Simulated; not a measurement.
**How settings move the G0W0 gap of Sr2NCl (R-3m)**

A 4-atom cell of Sr2NCl started from a crystallographic database, relaxed with r2SCAN; one-shot G0W0 without spin-orbit coupling. Calculated for a static, non-magnetic cell.

```cif
data_structure
_symmetry_space_group_name_H-M 'P 1'
_symmetry_Int_Tables_number 1
_cell_length_a 7.3835
_cell_length_b 7.3835
_cell_length_c 7.3835
_cell_angle_alpha 30.535
_cell_angle_beta 30.535
_cell_angle_gamma 30.535
_cell_volume 92.11
loop_
_atom_site_label
_atom_site_type_symbol
_atom_site_fract_x
_atom_site_fract_y
_atom_site_fract_z
_atom_site_occupancy
Sr1 Sr 0.23020 0.23020 0.23020 1
Sr2 Sr 0.76980 0.76980 0.76980 1
N1 N 0.50000 0.50000 0.50000 1
Cl1 Cl 0.00000 0.00000 0.00000 1
```

Gaps are read over the mesh points alone. G0W0 here is at a finite number of bands, screening cutoff and k mesh, not at the basis limit.
```json
{"start": "r2SCAN", "potentials": "PAW", "frequency model": "contour deformation", "mesh": "4×4×4", "empty bands": "149", "screening cutoff (eV)": "80", "Kohn-Sham gap (eV)": "2.21", "G0W0 gap (eV)": "2.96", "rough cost": "4 core-minutes"}
{"start": "r2SCAN", "potentials": "PAW", "frequency model": "contour deformation", "mesh": "4×4×4", "empty bands": "346", "screening cutoff (eV)": "140", "Kohn-Sham gap (eV)": "2.21", "G0W0 gap (eV)": "3.11", "rough cost": "14 core-minutes"}
{"start": "r2SCAN", "potentials": "PAW", "frequency model": "contour deformation", "mesh": "4×4×4", "empty bands": "636", "screening cutoff (eV)": "210", "Kohn-Sham gap (eV)": "2.21", "G0W0 gap (eV)": "3.20", "rough cost": "50 core-minutes"}
{"start": "HSE06", "potentials": "PAW", "frequency model": "contour deformation", "mesh": "4×4×4", "empty bands": "346", "screening cutoff (eV)": "140", "Kohn-Sham gap (eV)": "2.92", "G0W0 gap (eV)": "3.44", "rough cost": "20 core-minutes"}
{"start": "LDA", "potentials": "PAW", "frequency model": "contour deformation", "mesh": "4×4×4", "empty bands": "346", "screening cutoff (eV)": "140", "Kohn-Sham gap (eV)": "1.79", "G0W0 gap (eV)": "2.96", "rough cost": "11 core-minutes"}
{"start": "PBE", "potentials": "PAW", "frequency model": "contour deformation", "mesh": "4×4×4", "empty bands": "346", "screening cutoff (eV)": "140", "Kohn-Sham gap (eV)": "1.91", "G0W0 gap (eV)": "2.95", "rough cost": "11 core-minutes"}
{"start": "r2SCAN", "potentials": "PAW", "frequency model": "Godby-Needs pole", "mesh": "4×4×4", "empty bands": "346", "screening cutoff (eV)": "140", "Kohn-Sham gap (eV)": "2.21", "G0W0 gap (eV)": "3.05", "rough cost": "19 core-minutes"}
```

G0W0 moves the gap on the mesh from 2.21 eV (r2SCAN) to 3.20 eV (direct at F). Renormalisation factors Z lie between 0.73 and 0.82.

Raising bands and cutoff together moves the gap by +0.15 eV (80 to 140 eV), then +0.09 eV (140 to 210 eV); the last step is still large, so the basis limit isn't reached. Starting from HSE06 (2.92 eV against r2SCAN's 2.21 eV) gives 3.44 eV, +0.33 eV from G0W0@r2SCAN at the same screening cutoff. Starting from LDA (1.79 eV against r2SCAN's 2.21 eV) gives 2.96 eV, -0.15 eV from G0W0@r2SCAN at the same screening cutoff. Starting from PBE (1.91 eV against r2SCAN's 2.21 eV) gives 2.95 eV, -0.16 eV from G0W0@r2SCAN at the same screening cutoff. The Godby-Needs plasmon pole differs from contour deformation by -0.06 eV. r2SCAN runs take a wave cutoff of 500 eV.

Hardware used for the timed runs behind this: 2 threads of Arm Neoverse V1. The hosts were shared with other jobs. The program was a development build.
